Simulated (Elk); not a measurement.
BaS: near-edge spectrum at the S L2,3 edge

```
CELL_PARAMETERS angstrom
0.00000 3.22568 3.22568
3.22568 0.00000 3.22568
3.22568 3.22568 0.00000
ATOMIC_POSITIONS crystal
Ba 0.00000 0.00000 0.00000
S 0.50000 0.50000 0.50000
```

Atoms are numbered in the order listed.

Structure from Materials Project entry mp-1500 (possibly hypothetical), not relaxed further.

Theory: Elk 11.2.3 with local patches, DFT, PBE, all-electron APW+lo, Dirac cores, scalar-relativistic bands with second-variational spin-orbit coupling.

Numerical set-up: a Γ-centred 8×8×8 k mesh, Fermi–Dirac smearing of 0.272 eV, R·Kmax = 8 on the mean sphere radius, lmax = 10, no spin polarisation; Elk's stock basis has no local orbital for empty d or f shells, so empty levels can lie too high; no run of a second program bears this one out, and levels, gaps and moments can depend on Elk's basis and start; Elk's second-variational spin–orbit coupling lacks p1/2 local orbitals, so p splittings of heavy atoms come out low, by 10 to 20 %.

The S 2p shell is put among the bands by a local orbital, and Im ε is summed over dipole transitions between independent particles: no core hole and no many-body shifts, Lorentzian width 0.27 eV, then smoothed by a Gaussian of σ = 0.45 eV. The mean is that of the xx, yy and zz components. Energies count from the threshold (the core level to the lowest empty state), 150 eV on the Kohn–Sham scale; measured edges lie higher. Transitions from the deeper spin–orbit partner start 1.3 eV higher, and overlap the range shown. Heights depend on the basis. Peak positions grow less certain, by 1 to 2 eV, past some 12 eV over an onset, and fine ripples come from the finite k mesh.

Where do the distinct peaks (prominence of 5 units or more within the range shown) of the orientation-averaged spectrum lie (height, with the largest as 100)?

4.1 eV (74), 11.6 eV (100).

Tabulate the spectrum, scaled to 100 at the maximum of the mean.


| E − threshold (eV) | mean |
| --- | --- |
| -1.5 | 5 |
| -1.0 | 5 |
| -0.5 | 6 |
| 0.0 | 8 |
| 0.4 | 10 |
| 0.9 | 15 |
| 1.4 | 21 |
| 1.9 | 30 |
| 2.3 | 40 |
| 2.8 | 52 |
| 3.3 | 64 |
| 3.8 | 72 |
| 4.2 | 73 |
| 4.7 | 68 |
| 5.2 | 61 |
| 5.7 | 54 |
| 6.1 | 48 |
| 6.6 | 45 |
| 7.1 | 44 |
| 7.6 | 47 |
| 8.0 | 48 |
| 8.5 | 49 |
| 9.0 | 54 |
| 9.5 | 65 |
| 9.9 | 82 |
| 10.4 | 93 |
| 10.9 | 96 |
| 11.4 | 99 |
| 11.8 | 99 |
| 12.3 | 92 |
| 12.8 | 86 |
| 13.3 | 81 |
| 13.7 | 75 |
| 14.2 | 69 |
| 14.7 | 63 |
| 15.2 | 59 |
| 15.6 | 56 |
| 16.1 | 53 |
| 16.6 | 51 |
| 17.1 | 50 |
| 17.5 | 57 |

The Elk run behind this (2 atoms in its input) took 4 min on one thread (processor not recorded). Command: `OMP_NUM_THREADS=1 elk`.
